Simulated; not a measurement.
Al2O3: the effect of functional

The system is Al2O3.

```
CELL_PARAMETERS angstrom
4.43348 -2.86990 0.00000
4.43348 2.86990 0.00000
-2.18855 0.00000 4.65786
ATOMIC_POSITIONS crystal
Al 0.74202 0.92725 0.41896
Al 0.25798 0.07275 0.58104
Al 0.92725 0.74202 0.91896
Al 0.07275 0.25798 0.08104
O 0.39269 0.18062 0.35495
O 0.95736 0.04264 0.25000
O 0.81938 0.60731 0.14505
O 0.60731 0.81938 0.64505
O 0.04264 0.95736 0.75000
O 0.18062 0.39269 0.85495
```

The cell comes from a database or a generator and needn't be the stable form of this composition.

Alike in all runs:

```yaml
Program: an electronic-structure code
Task: projected density of states
Potentials_or_basis: built-in PAW
k_mesh: 6 × 6 × 6
Occupations: fermi-dirac, width 0.05 eV
Spin: no spin polarisation
```

Q: One run gave: gap on the mesh 4.42 eV; pressure -7.3 GPa; largest force 0.37 eV/Å. Which functional did it use?
A. r2SCAN
B. RPBE
C. PBEsol
D. LDA
E. revPBE

A: D.

| functional | cutoff | gap on the mesh (eV) | pressure (GPa) | largest force (eV/Å) |
| --- | --- | --- | --- | --- |
| LDA | 420 eV (not typed: the program's choice for these potentials) | 4.42 | -7.3 | 0.37 |
| PBEsol | 420 eV (not typed: the program's choice for these potentials) | 4.48 | -2.6 | 0.12 |
| RPBE | 420 eV (not typed: the program's choice for these potentials) | 4.79 | 4.2 | 0.18 |
| revPBE | 420 eV (not typed: the program's choice for these potentials) | 4.76 | 3.4 | 0.14 |
| BLYP | 420 eV (not typed: the program's choice for these potentials) | 4.74 | 2.6 | 0.07 |
| r2SCAN | 500 eV (not typed: the program's choice for these potentials) | 5.25 | -4.6 | 0.23 |

Caveats: the PAW data sets come from PBE, with cores solved anew for the run's functional, which leaves a small shift of forces and pressure.

A k mesh can miss the band edges.

Runs at the PBE level aren't shown here.

Timing: 6 timed runs behind this (inputs of 10 atoms) needed 17 to 33 s of wall time each (median 18 s), on 4 threads of Arm Neoverse V2. Launch command: `dft run input.yaml --threads 4 --pin off --max-ram 11264MiB --backend cpu --events-out ev --progress --plain --runs-dir out`. The hosts were shared, so the times are rough. The program was a development build.
